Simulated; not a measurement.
Epitaxial strain in TaN: moduli and critical thickness

The calculation used DFT r2SCAN, scalar-relativistic, plane waves, PAW. Settings: 500 eV cutoff, 12×12×12 k-mesh, Gaussian smearing of 0.10 eV, no spin polarisation.

Starting point, cell and atoms relaxed:

```
Ta N
1.0
     5.23928    0.00000    0.00000
    -2.61964    4.53735    0.00000
     0.00000    0.00000    2.90478
Ta N
3 3
Direct
  0.00000 0.00000 0.00000
  0.33333 0.66667 0.50000
  0.66667 0.33333 0.50000
  0.50000 0.00000 0.00000
  0.50000 0.50000 0.00000
  0.00000 0.50000 0.00000
```

The a-b plane is strained alike in both directions, as on a substrate, while c and the atoms relax within the symmetry that the strain leaves. Stress is positive in compression; energies are free energies at the smearing used, per atom. In a metal the modulus and the response of c depend on the k mesh and the smearing, and in simple metals such as Al they can be off by tens of per cent.

Spin–orbit coupling is left out, which can shift energies with elements as heavy as these.

```csv
strain (%),c (Å),σ in plane (GPa),ΔE (meV/atom)
-6.0,3.0310,32.69,137.67
-4.0,2.9798,21.76,61.55
-2.0,2.9381,10.75,15.24
+0.0,2.9048,0.01,0.00
+2.0,2.8772,-9.92,14.60
+4.0,2.8533,-18.70,56.69
+6.0,2.8321,-26.27,123.39
```

Q: Get the biaxial modulus twice, from the stresses and from the energies of the innermost pair.

A: From stress: M = −Δσ/Δε = (10.75 − (-9.92)) / 0.040 = 517 GPa. Two in-plane directions each store σε/2, so the energy density is Mε²: M = (mean ΔE)/(V ε²) = 14.92 meV / (11.509 Å³ × 0.020²) × 0.16022 GPa Å³/meV = 519 GPa. The two agree.

Q: How well does Mε², with M from the stresses, predict the outermost points?

A: 133.7 meV predicted against 137.7 computed at -6.0 %; 133.7 meV predicted against 123.4 computed at +6.0 %. The departures hold terms beyond second order and the noise of the energies.

Q: How does c respond, and up to what thickness can a film with 1 % or 2 % misfit stay coherent on a thick substrate?

A: c answers with ε_c = −0.52 ε. In an isotropic solid that ratio is 2ν/(1 − ν), so ν = r/(2 + r) = 0.21. A film of thickness h stores Mε²h per area, 51.7 mJ/m² per nm at 1 %. The Matthews–Blakeslee balance for pure edge misfit dislocations, h = b/(8πf(1 + ν)) × (ln(h/b) + 1), with b taken as the in-plane vector a = 5.24 Å, solved by iteration, gives 5.9 nm at f = 1 % and 2.0 nm at 2 %. This is an isotropic estimate in which the moduli cancel; the real Burgers vector, glide system, anisotropy and slow kinetics can shift it by a factor of a few, mostly upward.

This form isn't the usual stable structure of the compound.

Cost: 7 runs of about 11 core-minutes in all, on Intel Xeon Platinum 8488C (Sapphire Rapids) (shared hosts).